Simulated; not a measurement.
# RbCl (P1): convergence with k mesh

Aim: find how far k mesh must go before the results for RbCl settle, at PBE. This setting moves, with any that are tied to it; all else stays.

All numbers are computed with an electronic-structure code; they aren't measurements. Logs are shortened: lines on timing, memory, paths and dates and some standing lists are left out, and cuts for length are marked.

## (1) The cell of the first run

The typed cell holds 2 atoms: a = 3.936 Å, b = 3.936 Å, c = 3.936 Å, α = 90.00°, β = 90.00°, γ = 90.00°.

The cell comes from a database or a generator and needn't be the stable form of this composition.

The cell isn't the ideal one: atoms moved at random, drawn with an rms of 0.05 Å.

## (2) With k mesh 2 × 2 × 2

input.yaml

```yaml
crystal:
  lattice:
    - [3.93597051, 0.0, 0.0]
    - [0.0, 3.93597051, 0.0]
    - [0.0, 0.0, 3.93597051]
  atoms:
    - { symbol: Rb, position: [0.006914, 0.010037, -0.005913] }
    - { symbol: Cl, position: [0.507681, 0.514694, 0.511247] }
hamiltonian:
  xc: pbe
  pseudopotentials: { kind: nc }
kpoints:
  mp_grid: { grid: [2, 2, 2] }
scf:
  occupations: { method: methfessel_paxton, width: 0.05 }
output:
  forces: true
  stress: true
  eigenvalues: true
```

Potentials or basis: NC with PseudoDojo standard (PBE files).

Run with:

```
$ dft run input.yaml --threads 2 --pin off --max-ram 5632MiB --backend cpu --events-out ev --progress --plain --runs-dir out
```

It took 1.4 s on 2 threads of Intel Xeon at 2.50GHz (Skylake/Cascade Lake), shared host; peak memory 0.31 GiB.

Results:

| Quantity | Value |
| --- | --- |
| Free energy | -1184.4830 eV |
| Pressure | 1.9 GPa |
| Largest force | 0.043 eV/Å |
| Band gap on the k mesh | 4.90 eV, indirect (least direct gap 5.00 eV) |

## (3) With k mesh 3 × 3 × 3

Edit input.yaml of step 2 so:

```diff
@@ -12,3 +12,3 @@
 kpoints:
-  mp_grid: { grid: [2, 2, 2] }
+  mp_grid: { grid: [3, 3, 3] }
 scf:
```

Potentials or basis: NC with PseudoDojo standard (PBE files).

Run with:

```
$ dft run input.yaml --threads 2 --pin off --max-ram 5632MiB --backend cpu --events-out ev --progress --plain --runs-dir out
```

Run time: 2.9 s. Hardware: 2 threads of Intel Xeon at 2.50GHz (Skylake/Cascade Lake), shared host; peak memory 0.31 GiB.

What came out:

| Quantity | Value |
| --- | --- |
| Free energy | -1184.6303 eV |
| Pressure | 1.0 GPa |
| Largest force | 0.061 eV/Å |
| Band gap on the k mesh | 5.05 eV, indirect (least direct gap 5.06 eV) |

## (4) With k mesh 4 × 4 × 4

Edit input.yaml of step 3 so:

```diff
@@ -12,3 +12,3 @@
 kpoints:
-  mp_grid: { grid: [3, 3, 3] }
+  mp_grid: { grid: [4, 4, 4] }
 scf:
```

Run with:

```
$ dft run input.yaml --threads 2 --pin off --max-ram 5632MiB --backend cpu --events-out ev --progress --plain --runs-dir out
```

It took 6 s on 2 threads of Intel Xeon at 2.50GHz (Skylake/Cascade Lake), shared host; peak memory 0.33 GiB.

Results:

```yaml
Free_energy: -1184.6402 eV
Pressure: 1.0 GPa
Largest_force: 0.062 eV/Å
Band_gap_on_the_k_mesh: 4.97 eV, indirect (least direct gap 5.06 eV)
```

## (5) With k mesh 5 × 5 × 5

Edit input.yaml of step 4 so:

```diff
@@ -12,3 +12,3 @@
 kpoints:
-  mp_grid: { grid: [4, 4, 4] }
+  mp_grid: { grid: [5, 5, 5] }
 scf:
```

Run with:

```
$ dft run input.yaml --threads 2 --pin off --max-ram 5632MiB --backend cpu --events-out ev --progress --plain --runs-dir out
```

Run time: 10 s. Hardware: 2 threads of Intel Xeon at 2.50GHz (Skylake/Cascade Lake), shared host; peak memory 0.37 GiB.

Results:

```yaml
Free_energy: -1184.6412 eV
Pressure: 0.9 GPa
Largest_force: 0.062 eV/Å
Band_gap_on_the_k_mesh: 5.01 eV, indirect (least direct gap 5.06 eV)
```

## (6) With k mesh 6 × 6 × 6

Edit input.yaml of step 5 so:

```diff
@@ -12,3 +12,3 @@
 kpoints:
-  mp_grid: { grid: [5, 5, 5] }
+  mp_grid: { grid: [6, 6, 6] }
 scf:
```

Potentials or basis: NC with PseudoDojo standard (PBE files).

Run with:

```
$ dft run input.yaml --threads 2 --pin off --max-ram 5632MiB --backend cpu --events-out ev --progress --plain --runs-dir out
```

Run time: 18 s. Hardware: 2 threads of Intel Xeon at 2.50GHz (Skylake/Cascade Lake), shared host; peak memory 0.42 GiB.

It converged, with:

- Free energy: -1184.6413 eV
- Pressure: 0.9 GPa
- Largest force: 0.062 eV/Å
- Band gap on the k mesh: 4.97 eV, indirect (least direct gap 5.06 eV)

## (7) With k mesh 8 × 8 × 8

Edit input.yaml of step 6 so:

```diff
@@ -12,3 +12,3 @@
 kpoints:
-  mp_grid: { grid: [6, 6, 6] }
+  mp_grid: { grid: [8, 8, 8] }
 scf:
```

Run with:

```
$ dft run input.yaml --threads 2 --pin off --max-ram 5632MiB --backend cpu --events-out ev --progress --plain --runs-dir out
```

It took 40 s on 2 threads of Intel Xeon at 2.50GHz (Skylake/Cascade Lake), shared host; peak memory 0.59 GiB.

The run converged. Its results:

| Item | Value |
| --- | --- |
| Free energy | -1184.6414 eV |
| Pressure | 0.9 GPa |
| Largest force | 0.062 eV/Å |
| Band gap on the k mesh | 4.97 eV, indirect (least direct gap 5.06 eV) |

## (8) With k mesh 9 × 9 × 9

Edit input.yaml of step 7 so:

```diff
@@ -12,3 +12,3 @@
 kpoints:
-  mp_grid: { grid: [8, 8, 8] }
+  mp_grid: { grid: [9, 9, 9] }
 scf:
```

Run with:

```
$ dft run input.yaml --threads 2 --pin off --max-ram 5632MiB --backend cpu --events-out ev --progress --plain --runs-dir out
```

Wall time 57 s (2 threads of Intel Xeon at 2.50GHz (Skylake/Cascade Lake), shared host); peak memory 0.71 GiB.

The run converged. Its results:

| Item | Value |
| --- | --- |
| Free energy | -1184.6414 eV |
| Pressure | 0.9 GPa |
| Largest force | 0.062 eV/Å |
| Band gap on the k mesh | 4.98 eV, indirect (least direct gap 5.06 eV) |

## (9) With k mesh 11 × 11 × 11

Edit input.yaml of step 8 so:

```diff
@@ -12,3 +12,3 @@
 kpoints:
-  mp_grid: { grid: [9, 9, 9] }
+  mp_grid: { grid: [11, 11, 11] }
 scf:
```

Potentials or basis: NC with PseudoDojo standard (PBE files).

Run with:

```
$ dft run input.yaml --threads 2 --pin off --max-ram 5632MiB --backend cpu --events-out ev --progress --plain --runs-dir out
```

Standard output:

```text
Warning: RAYON_NUM_THREADS=2 ignored (pool sized by the plan → 2); use --threads N
Engine: dft, x86_64-unknown-linux-gnu
Pseudopotentials: kind: nc
Pseudopotential: Rb, nc, valence charge 9, recommended cutoff 630 eV (normal), Rb.nc.paw
Pseudopotential: Cl, nc, valence charge 7, recommended cutoff 789.130201 eV (normal), Cl.nc.paw (PseudoDojo's, or run here from an input of PseudoDojo's: the run reads no file of this project's for it)
Functional definition: PBE
  parameter kappa = 0.804
  parameter beta = 0.06672455060314922
  exchange = pbe_x(kappa = kappa, mu = beta*pi^2/3)
  correlation = pbe_c(beta = beta)
Crystal: 2 atoms, lattice volume = 60.976 Å³
Basis set: ecut = 789.130201 eV, 3071 PW (Γ), exchange–correlation on 80×80×80 points (8 copies of the dense FFT grid, shifted against one another)
Bands: 12, of which v1, the nominal top of the filled ones, is band 8 counted from 1 (7 counted from 0)
Symmetry: 1 space group operations
Space group: P1 (ITA 1), of the structure as read, at distance tolerance 3.9e-5 Å
k-points: 666 of 1331 (time reversal used)
Non-local potential: Rb, projectors of the file, l = 0: 2, l = 1: 2, l = 2: 2, l = 3: 1
Non-local potential: Cl, projectors of the file, l = 0: 2, l = 1: 2, l = 2: 2
Initial density: superposition of atomic densities (chi_scale 0.1, normalization cell, long waves kept (reshape's long-wave potential 0.00 eV rms))
Initial wavefunctions: pseudopotential atomic-orbital guess
Functional: x = pbe(κ = 0.804, μ = 0.2195149727645171), c = pbe(β = 0.06672455060314922)
SCF iter   1: F=—  HF=-1185.325859 eV  |F-HF|=—  |Δ(HF+E_count)|=         —  Δρ=4.05e-2  dr2=1.74e0  ethr=3.10e-3  ⟨swp⟩=8.0  Hψ=64623  notcnv=0
preconditioner: auto → none  [insulator: Δε(μ)=3.504 eV  Ē_g=13.605 eV  σ=0.050 eV  W_gap=1.00  n_scr=6 (ndim 8)  ℏωp=17.8 eV  f_vac=0.000  D(μ)=0.00/eV (n_scr^D=0)  ε∞_Penn≈2.7]
SCF iter   2: F=—  HF=-1184.651318 eV  |F-HF|=—  |Δ(HF+E_count)|=   6.75e-1  S|Δr|=    0.00e0  Δρ=1.04e-2  dr2=9.52e-2  ethr=3.10e-3  ⟨swp⟩=3.8  Hψ=24164  notcnv=0
SCF iter   3: F=—  HF=-1184.635852 eV  |F-HF|=—  |Δ(HF+E_count)|=   1.55e-2  S|Δr|=    0.00e0  Δρ=3.77e-3  dr2=8.67e-3  ethr=5.95e-4  ⟨swp⟩=2.7  Hψ=13405  notcnv=0
SCF iter   4: F=—  HF=-1184.640635 eV  |F-HF|=—  |Δ(HF+E_count)|=   4.78e-3  S|Δr|=    0.00e0  Δρ=1.05e-3  dr2=4.69e-4  ethr=5.42e-5  ⟨swp⟩=2.8  Hψ=16613  notcnv=0  defer=1
SCF iter   5: F=—  HF=-1184.641349 eV  |F-HF|=—  |Δ(HF+E_count)|=   7.13e-4  S|Δr|=    0.00e0  Δρ=9.10e-5  dr2=6.33e-6  ethr=2.93e-6  ⟨swp⟩=2.0  Hψ=14447  notcnv=0
SCF iter   6: F=—  HF=-1184.641357 eV  |F-HF|=—  |Δ(HF+E_count)|=   7.86e-6  S|Δr|=    0.00e0  Δρ=2.72e-5  dr2=4.69e-7  ethr=3.96e-8  ⟨swp⟩=2.2  Hψ=12890  notcnv=0
SCF iter   7: F=-1184.641357 eV  HF=-1184.641357 eV  |F-HF|=1.13e-8  |Δ(HF+E_count)|=   3.30e-7  S|Δr|=    0.00e0  Δρ=5.47e-6  dr2=2.77e-8  ethr=6.25e-10  ⟨swp⟩=10.0  Hψ=55267  notcnv=0
SCF 1 converged in 7 iterations: F = -1184.641357 eV  dr2 = 2.77e-8
SCF converged after 7 iterations
Stability not checked: this state was not tested for a lower state beside it, because cold or Methfessel-Paxton smearing, or corrected tetrahedra, fill the levels in a way that the test cannot read (fill_not_monotonic; see scf.lower_state_search)
Free energy (F): -1184.641357 eV
Harris-Foulkes:  -1184.641357 eV  (|F-HF|=1.13e-8)
Internal energy: -1184.641357 eV  (E = F + TS)
E sigma→0 (E₀):  -1184.641357 eV
Fermi energy:    5.163811 eV
Step filling:    the computed levels leave a gap of 4.9807 eV = 99.6 smearing widths at the electron count; against every level under it full and every level over it empty, smearing changes F+E_penalty+E_count by +0.00e0 meV and its σ→0 estimate by +0.00e0 meV
--- Per-component energies (eV) ---
  E_band       = -86.127726
  E_kinetic    = 350.882867
  E_local      = -572.909494  (includes V_loc(G=0)·N_el)
  E_nonlocal   = 33.644669
  E_hartree    = 176.868197
  E_xc         = -313.735478
  E_vxc        = -251.483329  (∫ρ·V_xc dr)
  E_ewald      = -859.392118
  E_smearing   = -0.000000  (= −TS)
  E_closure    = -0.000000  (closes the sum)
  Σ components = -1184.641357   (vs F -1184.641357, Δ=0.00e0)
--- Forces (eV/Å), atoms counted from 1 ---
  atom   1  Rb     0.00272473     0.01652319     0.06000838
  atom   2  Cl    -0.00272137    -0.01650412    -0.05994175
  max |Σ_I F_I| component: 6.66e-5 eV/Å
--- Stress (GPa, compression-positive) ---
        0.952833       0.000731       0.002660
        0.000731       0.951933       0.016133
        0.002660       0.016133       0.940597
  P = ⅓ Tr σ = 0.9485 GPa (9.485 kbar)
--- Band table (eV; the first three rows and the last of 666) ---
  k-point 0: bands = ["-21.8667", "-9.7087", "-5.7801", "-5.7801", "-5.7795", "2.5877", "2.5898", "2.5899", "7.6538", "8.9243", "8.9363", "13.6369"]
  k-point 1: bands = ["-21.8639", "-9.7100", "-5.7993", "-5.7747", "-5.7746", "2.4426", "2.5816", "2.5817", "7.8618", "8.9907", "9.1233", "13.5869"]
  k-point 2: bands = ["-21.8563", "-9.7142", "-5.8497", "-5.7601", "-5.7600", "2.0926", "2.5594", "2.5595", "8.4105", "9.1861", "9.6323", "13.4593"]
  k-point 665: bands = ["-21.8266", "-9.7036", "-6.0187", "-5.7578", "-5.7447", "1.2947", "2.3911", "2.4783", "10.3300", "10.5699", "11.0051", "12.2820"]
```

It took 1.7 min on 2 threads of Intel Xeon at 2.50GHz (Skylake/Cascade Lake), shared host; peak memory 1.1 GiB.

What came out:

```yaml
Free_energy: -1184.6414 eV
Pressure: 0.9 GPa
Largest_force: 0.062 eV/Å
Band_gap_on_the_k_mesh: 4.98 eV, indirect (least direct gap 5.06 eV)
```

## (10) Result

| k mesh | energy less the tightest run, at zero smearing (meV/atom) | pressure (GPa) | largest force (eV/Å) | gap on the mesh (eV) | SCF cycles | CPU time (s) | peak memory (GiB) |
| --- | --- | --- | --- | --- | --- | --- | --- |
| 2 × 2 × 2 | 79.15 | 1.92 | 0.043 | 4.901 | 7 | 2.2 | 0.31 |
| 3 × 3 × 3 | 5.54 | 1.03 | 0.061 | 5.046 | 7 | 5.2 | 0.31 |
| 4 × 4 × 4 | 0.60 | 0.96 | 0.062 | 4.971 | 7 | 11 | 0.33 |
| 5 × 5 × 5 | 0.07 | 0.95 | 0.062 | 5.009 | 7 | 20 | 0.37 |
| 6 × 6 × 6 | 0.01 | 0.95 | 0.062 | 4.972 | 7 | 35 | 0.42 |
| 8 × 8 × 8 | 0.00 | 0.95 | 0.062 | 4.972 | 7 | 78 | 0.59 |
| 9 × 9 × 9 | 0.00 | 0.95 | 0.062 | 4.985 | 7 | 110 | 0.71 |
| 11 × 11 × 11 | 0.00 | 0.95 | 0.062 | 4.981 | 7 | 200 | 1.1 |

Against the tightest run, the energy stays within 1 meV/atom from 4 × 4 × 4 on; the pressure stays within 0.1 GPa from 3 × 3 × 3 on; the largest force stays within 0.005 eV/Å from 3 × 3 × 3 on; the gap on the mesh stays within 0.01 eV from 6 × 6 × 6 on. Meshes of other sizes hit other points, so gaps and Fermi surfaces needn't settle smoothly. The tightest run that finished is the yardstick and may itself not be fully converged.

Caveats: odd divisions of the mesh miss points on the zone boundary, where band edges often lie, so the gap on the mesh can be too wide.
